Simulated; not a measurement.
# AlAs: enthalpy against pressure

AlAs, P6_3mc, a = 4.005 Å, c = 6.591 Å. This isn't the usual stable structure of the compound. The program: r2SCAN, PAW, 500 eV, Γ-centred 9×9×4 mesh on 4 atoms, Gaussian smearing 0.02 eV; no spin polarisation. Cell and atoms are relaxed at each pressure, and no other structure is tried, so the rows at high pressure may lie past a change of phase. y is the enthalpy over the state at zero pressure; there V0 = 22.883 Å³/atom. The pressures are the targets, met within 0.01 GPa.

| P (GPa) | y (eV/atom) |
| --- | --- |
| -3.0 | -0.4377 |
| 0.0 | 0.0000 |
| 3.0 | 0.4206 |
| 8.0 | 1.0912 |
| 15.0 | 1.9800 |
| 30.0 | ? |
| 60.0 | 6.8811 |

Fit y = c1 P + c2 P² + c3 P³ to the other rows, say what c1 and c2 mean, and predict the missing value.

Least squares on the rows shown. y = 0.14273 P − 0.00080310 P² + 5.5942×10⁻⁶ P³. Since dH/dP = V, c1 is V0: 0.14273 eV/GPa × 160.2 = 22.865 Å³ against 22.883; c2 = −V0/(2B0) gives B0 = 89 GPa, where a Birch–Murnaghan fit to the volumes of the same runs (not shown) gives 76 GPa: a cubic over this range folds the higher terms into c2. Above P = −c2/(3 c3) = 48 GPa the cubic's slope, the volume, would rise with pressure, so the form fails there. At P = 30.0 the fit asked for gives 3.7102 eV/atom. The run gave 3.7413 eV/atom, so the fit is 0.0311 eV/atom too low, 0.42 % of the span of the series, against an rms of 0.0014 eV/atom on the fitted rows. With a term in P⁴ added, a fit to the same known rows predicts 3.7637 eV/atom, a smaller miss on the other side.

The mesh isn't the same in all rows (9×9×4, 9×9×6).

Cost: 7 runs of about 3.2 core-minutes in all, on Intel Xeon 6975P-C (Granite Rapids) (shared hosts).